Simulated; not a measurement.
# PtSe2 (Sudovikovite) (P-3m1): further runs, part 2 of 2

The steps go on from the part before.

## (3) Phonons, r2SCAN+D3(BJ)+U

input.yaml

```yaml
crystal:
  lattice:
    - [3.724, 0.0, 0.0]
    - [-1.862, 3.2250786037, 0.0]
    - [0.0, 0.0, 5.062]
  atoms:
    - { symbol: Pt, position: [0.0, 0.0, 0.0] }
    - { symbol: Se, position: [0.6666666667, 0.3333333333, 0.75] }
    - { symbol: Se, position: [0.3333333333, 0.6666666667, 0.25] }
kpoints:
  mp_grid: { grid: [8, 8, 5] }
scf:
  occupations: { method: gaussian, width: 0.1 }
hamiltonian:
  xc: r2scan
  dispersion: d3bj
  pseudopotentials: { kind: all_electron, lapw: { basis_error: 0.005 } }
  hubbard:
    sites: [{ species: Pt, l: d, u_eff: 3.5 }]
    double_counting: fll
    projectors: ortho-atomic
output: {}
phonons:
  method: fd
  supercell: [1, 1, 1]
```

Potentials or basis: all-electron LAPW, scalar-relativistic.

Started as:

```
$ dft run input.yaml --threads 2 --pin off --max-ram 6144MiB --backend cpu --events-out ev --progress --plain --runs-dir out
```

Output:

```text
Warning: the engine holds no damping parameters fitted to this dispersion correction and functional, so the run takes those fitted to r2scan beside the three-body term, which d3bj leaves out (hamiltonian.dispersion, under Limitations)
Warning: RAYON_NUM_THREADS=2 ignored (pool sized by the plan → 2); use --threads N
Pt: projections on atomic orbitals take those of the free atom 1s2 2s2 2p6 3s2 3p6 3d10 4s2 4p6 4d10 4f14 5s2 5p6 5d9 6s1, of charge +0.00 (hamiltonian.pseudopotentials.projection_atoms)
Se: projections on atomic orbitals take those of the free atom 1s2 2s2 2p6 3s2 3p6 3d10 4s2 4p4, of charge +0.00 (hamiltonian.pseudopotentials.projection_atoms)
LAPW: plane waves up to 8.616 Å⁻¹, error target 5.0e-3 eV per atom; small_component_spin mean_spin; Se in spheres of 1.158 Å, 24 of its electrons in bands, Dirac shells []; Pt in spheres of 1.262 Å, 42 of its electrons in bands, Dirac shells [] (how accurate: hamiltonian.pseudopotentials.lapw.basis_error, Limitations)
Engine: dft, aarch64-unknown-linux-gnu
Pseudopotentials: kind: all_electron
[... 110 lines left out ...]
Occupation matrices written to <dir>
--- Phonons: 3 displaced members + reference (amplitude 0.01 Å, Σ member SCF iterations 24) ---
  symmetry images taken by strict's conditions (phonons.symmetry_images: auto; settled by no image being taken that strict refuses)
  ASR residual: 1.500e-4 → 0.000e0 eV/Å²; symmetrization residual: 4.687e-4 eV/Å²
  pairwise dispersion correction: d3bj (s6 = 1.0, s8 = 0.78981345, a1 = 0.49484001, a2_bohr = 5.73083694), with the weights of each atom's references fixed at the reference crystal's, and the forces and stress that the weights' published response gives there kept as a pressure on the atom's counted neighbours (hamiltonian.dispersion)
  largest component of a force at the reference: 4.6e-1 eV/Å
  ASR residual per site (eV/Å²): 1.50e-4 1.20e-4 1.20e-4
  Γ frequencies (cm⁻¹): 0.00 0.00 0.00 184.19 184.19 209.75 225.52 225.52 238.33
  density of states and harmonic sums: on the 19×19×12 q-mesh, interpolated from the force constants of a 1×1×1 supercell (no non-analytic term)
  largest difference from the sums on the solved wave vectors: F 5.28e-1 eV, S 7.86e-4 and C_V 2.58e-4 eV/K
  zero-point energy: 0.093279 eV/cell   skipped modes (ω ≤ 0): 3   left out of the sums: 7.69e-5 of the cell's modes: C_V's classical limit lies that fraction below 3 k_B per atom; for a crystal, a wire or a layer, F and S can be off by more, and a phonons.interpolated_qmesh denser along its periods is the remedy for the sampling
```

phdos.tsv:

```text
# omega_inv_cm	omega_thz	g_bin_mean(omega)[modes/inv_cm]
# format = dft-phdos/2
# interpolated_qmesh = 19 19 12
# force_constants_supercell = 1 1 1
# fixed_weight_pressure_dispersion = d3bj
# dispersion_damping = {"method":"d3bj","s6":1.0,"s8":0.78981345,"a1":0.49484001,"a2_bohr":5.73083694}
# published_state_doubts = filled_band_counts_differ_across_k_points
# phonon_supercell_doubts = filled_band_counts_differ_across_k_points
# lo_to_splitting: not included (the non-analytic LO-TO correction is not applied to the interpolated dynamical matrix; polar crystals: no LO-TO splitting at GAMMA, and LO and other optical branches, acoustic branches and sound speeds, and with them the density of states and the thermodynamics, can be off between the wave vectors that the force constants were sampled on, most near GAMMA; a larger extent of the force constants narrows that region and is not shown to mend the acoustic slopes)
# g_bin_mean(omega): the modes in a bin one row spacing wide, centred on omega, divided by that spacing. A flat band (one whose frequency is the same at every q-point) is counted whole in the row whose bin holds it (on the edge of two bins, in the lower row). The modes of the run's own cell are the sum of g_bin_mean times the row spacing in inv_cm (a plain sum, not the trapezoid rule); for a one-atom cell on a GAMMA-only q-mesh every row is zero, so that sum is 0, not 3
0.000000	0.000000	1.696160e-8
0.491757	0.014742	4.410015e-7
0.983513	0.029485	1.662236e-6
1.475270	0.044227	3.697628e-6
1.967027	0.058970	6.547176e-6
2.458783	0.073712	1.021088e-5
[... 493 lines left out ...]
245.386587	7.356505	1.884128e-3
245.878344	7.371247	7.910200e-5
```

It took 3.2 min on 2 threads of Arm Neoverse V2, shared host; peak memory 0.81 GiB.

These settings aren't checked as converged (typed here: hamiltonian.pseudopotentials.lapw.basis_error = 0.005): the numbers below hold their error.

Results:

| Quantity | Value |
| --- | --- |
| Free energy | -633289.7343 eV |
| Largest force | 0.456 eV/Å |
| Band gap on the k mesh | none (metal or under the smearing width) |
| Highest phonon frequency at Γ | 238 cm⁻¹ |

Caveat: a metal's response needs a denser mesh; U without spin polarisation on a metal has little footing; pairwise dispersion overbinds metals, which lowers pressure and volume; the dispersion damping was fitted for another functional or another form of the correction.

## (4) Elastic constants, r2SCAN+U

input.yaml

```yaml
crystal:
  lattice:
    - [3.724, 0.0, 0.0]
    - [-1.862, 3.2250786037, 0.0]
    - [0.0, 0.0, 5.062]
  atoms:
    - { symbol: Pt, position: [0.0, 0.0, 0.0] }
    - { symbol: Se, position: [0.6666666667, 0.3333333333, 0.75] }
    - { symbol: Se, position: [0.3333333333, 0.6666666667, 0.25] }
kpoints:
  mp_grid: { grid: [6, 6, 4] }
scf:
  occupations: { method: gaussian, width: 0.05 }
hamiltonian:
  xc: r2scan
  pseudopotentials:
    kind: all_electron
    lapw: { basis_error: 0.001 }
    dirac_shells: { Pt: ["4p", "4d"], Se: ["3p"] }
  hubbard:
    sites: [{ species: Pt, l: d, u_eff: 4 }]
    double_counting: fll
    projectors: atomic
output:
  forces: true
  stress: true
elastic:
  mode: relaxed_ion
  stencil: two_point
```

Potentials or basis: all-electron LAPW, inner shells corrected to Dirac's equation.

Started as:

```
$ dft run input.yaml --threads 2 --pin off --max-ram 6144MiB --backend cpu --events-out ev --progress --plain --runs-dir out
```

Wall time 12 min (2 threads of Arm Neoverse V2, shared host); peak memory 1.1 GiB.

The run converged. Its results:

```yaml
Free_energy: -634203.0934 eV
Pressure: 2.7 GPa
Band_gap_on_the_k_mesh: none (metal or under the smearing width)
Voigt_bulk_modulus: 74 GPa
```

Stress tensor (GPa, compression positive):
```
2.74 0.00 0.00
0.00 2.74 0.00
0.00 0.00 2.56
```

Levels at points of the mesh, in eV from the Fermi level:
| k point | band 45 | band 46 | band 47 | band 48 | band 49 | band 50 | band 51 | band 52 |
| --- | --- | --- | --- | --- | --- | --- | --- | --- |
| (0.00, 0.00, 0.00) | -3.27 | -1.08 | -1.08 | 0.44 | 1.45 | 1.45 | 4.14 | 4.91 |
| (0.00, 0.00, -0.50) | -3.03 | -1.90 | -1.58 | -1.58 | 2.39 | 2.39 | 5.42 | 6.99 |
| (0.00, -0.50, 0.00) | -4.24 | -3.87 | -3.60 | -3.48 | 0.70 | 2.45 | 5.31 | 6.48 |
| (0.00, -0.50, -0.50) | -4.62 | -4.07 | -2.81 | -1.39 | 0.96 | 1.65 | 5.03 | 5.28 |

Elastic tensor in Voigt notation (GPa, in the Cartesian axes of the cell as first typed):
```
183  75  32 -22   0   0
 75 183  32  22   0   0
 32  32  21   0   0   0
-22  22   0  30   0   0
  0   0   0   0  30 -22
  0   0   0   0 -22  54
```

Caveat: a metal's response needs a denser mesh; the k mesh is thin for a metal, which can move the energy by tens of meV per atom; elastic constants of metals need much finer meshes, so these are rough; U without spin polarisation on a metal has little footing. Spin-orbit coupling is left out, which matters for the levels of Pt.
